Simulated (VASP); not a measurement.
**Ti2AlC: core levels with PBEsol**

Ti2AlC:

```
CELL_PARAMETERS angstrom
3.05745 0.00000 0.00000
-1.52872 2.64783 0.00000
0.00000 0.00000 13.68598
ATOMIC_POSITIONS crystal
Ti 0.33333 0.66667 0.08401
Ti 0.66667 0.33333 0.58401
Ti 0.66667 0.33333 0.91599
Ti 0.33333 0.66667 0.41599
Al 0.33333 0.66667 0.75000
Al 0.66667 0.33333 0.25000
C 0.00000 0.00000 0.00000
C 0.00000 0.00000 0.50000
```

The cell comes from a database or a generator and needn't be the stable form of this composition.

- Program: VASP 6.6.1
- Task: core levels
- Functional: PBEsol
- Potentials or basis: VASP PAW PBE potentials, release 64 (Ti_sv, Al, C)
- Cutoff: 520 eV
- k mesh: 11 × 11 × 3
- Occupations: methfessel-paxton, width 0.1 eV
- Spin: no spin polarisation
- Further INCAR settings: ALGO = Fast; EDIFF = 1e-06; NELECT = 63.0

| Quantity | Value |
| --- | --- |
| Largest force | 0.648 eV/Å |
| Band gap on the k mesh | none (metal or under the smearing width) |

Forces on the atoms (eV/Å):
```
Ti   0.000  0.000 -0.634
Ti   0.000  0.000 -0.246
Ti   0.000  0.000  0.648
Ti   0.000  0.000  0.141
Al   0.000  0.000 -0.038
Al   0.000  0.000 -0.544
C    0.000  0.000  0.607
C    0.000  0.000  0.065
```

Levels at points of the mesh, in eV from the Fermi level:
```csv
k point,band 30,band 31,band 32,band 33,band 34,band 35
"(0.00, 0.00, 0.00)",0.15,0.15,0.53,0.90,0.90,0.98
```

Core levels (eV, on the scale of the bands):
| atom | levels |
| --- | --- |
| 1 Ti | 1s -4928.9, 2s -560.6, 2p -473.1 |
| 2 Ti | 1s -4854.8, 2s -523.4, 2p -430.7 |
| 3 Ti | 1s -4854.9, 2s -523.5, 2p -430.8 |
| 4 Ti | 1s -4854.8, 2s -523.4, 2p -430.7 |
| 5 Al | 1s -1497.3, 2s -94.7, 2p -56.1 |
| 6 Al | 1s -1497.6, 2s -94.8, 2p -56.3 |

It took 7 min on 1 thread of Intel(R) Xeon(R) 6975P-C (Granite Rapids), on a shared host, peak memory 0.35 GiB.

Caveat: the cell is charged against a uniform background, so pressure and absolute levels hang on convention; the PAW data sets were made with another functional, which shifts forces and pressure a little.
